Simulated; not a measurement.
In$_{2}$Pt: computed DOS

Space group Fm-3m (No. 225). a = 6.411 Å, b = 6.411 Å, c = 6.411 Å, α = 90.00°, β = 90.00°, γ = 90.00°
```json
{"atom": "In", "site": "8c", "symmetry": "-43m", "x": "0.2500", "y": "0.7500", "z": "0.7500"}
{"atom": "Pt", "site": "4a", "symmetry": "m-3m", "x": "0.0000", "y": "0.0000", "z": "0.0000"}
```

The runs use the primitive cell with vectors (0.000, 3.206, 3.206), (3.206, 0.000, 3.206), (3.206, 3.206, 0.000) Å, to which the k mesh refers.

It takes space group Fm-3m (No. 225, cubic). The conventional cell has a = 6.411 Å, b = 6.411 Å, c = 6.411 Å, α = 90.00°, β = 90.00°, γ = 90.00°. In (site symmetry -43m) has 4 Pt at 2.78 Å as nearest neighbours. Pt (site symmetry m-3m) is surrounded by 8 In at 2.78 Å.

The cell is the one relaxed in the Materials Project (mp-22682), not relaxed further here; entries there can be hypothetical.

Spin–orbit coupling is left out, though it moves levels of the heavy atoms by tenths of an eV or more.

Level of theory: DFT, r2SCAN, all-electron LAPW, scalar-relativistic.

Sampling and basis: a Γ-centred 11×11×11 k mesh, Fermi–Dirac smearing of 0.03 eV, basis error target 0.5 meV/atom, no spin polarisation.

Q: Where is the centre of the filled Pt 5d states between -14 eV and the top of the filled states?

A: -3.45 eV from the Fermi level.

Q: Tabulate the density of states.

A: States per eV and cell, averaged over 0.4 eV, from -10.2 to 6.0 eV, with energies (bin centres) from the Fermi level; empty bins are left out. The partial columns, the largest 5 alone, are projections on Löwdin-orthogonalised atomic shells (those that the program's projection atoms carry: the occupied ones and, for some elements, an empty d or f shell; other empty shells have no column), summed over atoms of an element. Weights on diffuse s and p shells depend on that basis and aren't pure angular character.
| E (eV) | total | Pt 5d | In 5p | In 5s | Pt 6s | In 4d |
| --- | --- | --- | --- | --- | --- | --- |
| -10.1 | 0.05 | 0.00 | 0.01 | 0.03 | 0.02 | 0.00 |
| -9.7 | 0.22 | 0.00 | 0.05 | 0.11 | 0.06 | 0.00 |
| -9.3 | 0.32 | 0.00 | 0.09 | 0.14 | 0.08 | 0.00 |
| -8.9 | 0.41 | 0.00 | 0.13 | 0.17 | 0.09 | 0.00 |
| -8.5 | 0.49 | 0.01 | 0.17 | 0.21 | 0.09 | 0.00 |
| -8.1 | 0.61 | 0.03 | 0.21 | 0.25 | 0.11 | 0.00 |
| -7.7 | 0.80 | 0.06 | 0.28 | 0.32 | 0.13 | 0.01 |
| -7.3 | 0.71 | 0.06 | 0.24 | 0.29 | 0.10 | 0.01 |
| -6.9 | 0.61 | 0.07 | 0.19 | 0.26 | 0.08 | 0.01 |
| -6.5 | 0.54 | 0.07 | 0.14 | 0.27 | 0.05 | 0.01 |
| -6.1 | 1.27 | 0.21 | 0.37 | 0.65 | 0.01 | 0.01 |
| -5.7 | 2.40 | 0.90 | 0.45 | 0.99 | 0.02 | 0.02 |
| -5.3 | 1.17 | 0.60 | 0.23 | 0.31 | 0.02 | 0.01 |
| -4.9 | 0.84 | 0.40 | 0.25 | 0.13 | 0.05 | 0.01 |
| -4.5 | 0.90 | 0.45 | 0.30 | 0.09 | 0.04 | 0.01 |
| -4.1 | 4.93 | 3.62 | 1.13 | 0.08 | 0.04 | 0.03 |
| -3.7 | 3.40 | 2.59 | 0.64 | 0.05 | 0.08 | 0.03 |
| -3.3 | 5.38 | 4.46 | 0.61 | 0.09 | 0.14 | 0.05 |
| -2.9 | 6.55 | 5.94 | 0.30 | 0.07 | 0.15 | 0.05 |
| -2.5 | 1.58 | 1.01 | 0.31 | 0.13 | 0.11 | 0.01 |
| -2.1 | 0.96 | 0.43 | 0.30 | 0.12 | 0.08 | 0.01 |
| -1.7 | 1.13 | 0.45 | 0.44 | 0.14 | 0.06 | 0.01 |
| -1.3 | 1.07 | 0.34 | 0.50 | 0.14 | 0.05 | 0.01 |
| -0.9 | 1.28 | 0.36 | 0.70 | 0.14 | 0.04 | 0.01 |
| -0.5 | 1.28 | 0.31 | 0.74 | 0.14 | 0.04 | 0.01 |
| -0.1 | 1.17 | 0.24 | 0.71 | 0.13 | 0.03 | 0.01 |
| 0.3 | 1.08 | 0.19 | 0.68 | 0.13 | 0.02 | 0.01 |
| 0.7 | 1.00 | 0.14 | 0.65 | 0.13 | 0.02 | 0.01 |
| 1.1 | 0.95 | 0.11 | 0.61 | 0.15 | 0.02 | 0.00 |
| 1.5 | 0.71 | 0.06 | 0.47 | 0.10 | 0.01 | 0.00 |
| 1.9 | 0.66 | 0.10 | 0.31 | 0.19 | 0.01 | 0.00 |
| 2.3 | 0.74 | 0.12 | 0.30 | 0.26 | 0.01 | 0.00 |
| 2.7 | 0.86 | 0.13 | 0.34 | 0.31 | 0.02 | 0.00 |
| 3.1 | 1.33 | 0.15 | 0.57 | 0.48 | 0.04 | 0.00 |
| 3.5 | 1.77 | 0.16 | 0.81 | 0.63 | 0.04 | 0.00 |
| 3.9 | 0.80 | 0.07 | 0.36 | 0.22 | 0.06 | 0.00 |
| 4.3 | 0.80 | 0.06 | 0.30 | 0.19 | 0.17 | 0.00 |
| 4.7 | 1.37 | 0.08 | 0.59 | 0.28 | 0.23 | 0.00 |
| 5.1 | 1.93 | 0.13 | 1.00 | 0.28 | 0.25 | 0.00 |
| 5.5 | 1.64 | 0.12 | 1.01 | 0.15 | 0.17 | 0.00 |
| 5.9 | 1.63 | 0.09 | 0.99 | 0.11 | 0.24 | 0.00 |

Timing: the run behind this (3 atoms in its input) took 74 s on one thread of Intel Xeon 6975P-C (Granite Rapids), with a peak memory of 0.84 GiB. Command: `dft run input.yaml --threads 1 --pin off --max-ram 4096MiB --backend cpu --events-out ev --progress --plain --runs-dir out`. The host was shared, so the time is rough. The program was a development build.
